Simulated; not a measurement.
Working through a scan of the Hubbard U of RuPbO₃, space group Pm-3m

With the DFT code, driven from Python.

Typed at the interpreter:
```pycon
>>> import warnings
>>> import dft as az
>>> import numpy as np
>>> from tabulate import tabulate
>>> CUTOFF = 630
>>> def count_gap(report):
...     # lowest empty less highest filled band, counting bands; zero where they overlap
...     return max(report.get("gap_by_band_count_ev") or 0.0, 0.0)
...
>>> warnings.simplefilter("ignore", az.DeckWarning)
>>> lattice = az.Lattice.of(
...     (4.000143, 0.0, 0.0),
...     (0.0, 4.000143, 0.0),
...     (0.0, 0.0, 4.000143),
... )
>>> sites = [
...     ("Ru", (0.0, 0.0, 0.0)),
...     ("Pb", (0.5, 0.5, 0.5)),
...     ("O", (0.0, 0.0, 0.5)),
...     ("O", (0.0, 0.5, 0.0)),
...     ("O", (0.5, 0.0, 0.0)),
... ]
>>> system = az.Crystal(lattice=lattice)
>>> for symbol, position in sites:
...     system = system.atom(symbol, position)
...
>>> [site.symbol for site in system.resolved().sites]
['Ru', 'Pb', 'O', 'O', 'O']
>>> setup = (
...     system.calculation()
...     .functional(az.Functional.LDA)
...     .basis(CUTOFF, density_ratio=8)  # plane waves up to this kinetic energy
...     .accuracy("low")
...     .kpoints(4, center="monkhorst-pack")  # the mesh must be finer for metals
...     .occupations(az.OccupationsMethod.FERMI_DIRAC, width=150 * az.meV)  # smearing steadies the SCF of a metal
...     .mixing("msr1", preconditioner="local_kerker")
...     .band_table()  # levels at the mesh points
... )
>>> rows = []
>>> for u in [0.0, 2.0, 4.0, 6.0]:
...     rep = setup.hubbard("Ru", "d", u_eff=u).run(threads=1).report
...     shell = rep["hubbard"]["n_scf"]
...     rows.append((u, count_gap(rep), sum(shell) / len(shell), rep["n_iterations"]))
...
>>> print(tabulate(rows, headers=["U_eff eV", "gap by band count eV", "Ru d occupation (projector)", "iterations"], floatfmt=".4f", tablefmt="pipe"))
|   U_eff eV |   gap by band count eV |   Ru d occupation (projector) |   iterations |
|-----------:|-----------------------:|------------------------------:|-------------:|
|     0.0000 |                 0.0000 |                        6.3737 |            8 |
|     2.0000 |                 0.0000 |                        6.4057 |            8 |
|     4.0000 |                 0.0000 |                        6.4389 |            8 |
|     6.0000 |                 0.0000 |                        6.4726 |            8 |
```

Notes:
- No spin polarisation was allowed.
- U, its shell and the double counting are chosen to explore, and aren't derived for this compound.
- For a metal this k-point mesh is coarse: on a finer one energies can move by several to tens of meV an atom and pressures by half a GPa or more, differences at one mesh by less.
- A gap by band count of zero or less means overlapping bands, a metal.
- A Hubbard U without spin forces both spins into the same orbitals, which can open a gap or pick a state that a spin-polarised run wouldn't.
- This cell is a computed structure, which may not be the phase found in nature.
- Levels are Kohn-Sham eigenvalues on this mesh, without spin-orbit coupling.
- Shell occupations and the effect of U depend on the projectors; a run with no .spin step is spin-unpolarised, and each U may end in a state that isn't the lowest.
- The script silences the warnings on its input, which a real study should read.
- Timing: 7.4 s on 1 thread of Arm Neoverse V2, with other jobs on the host, peak memory 0.46 GiB.
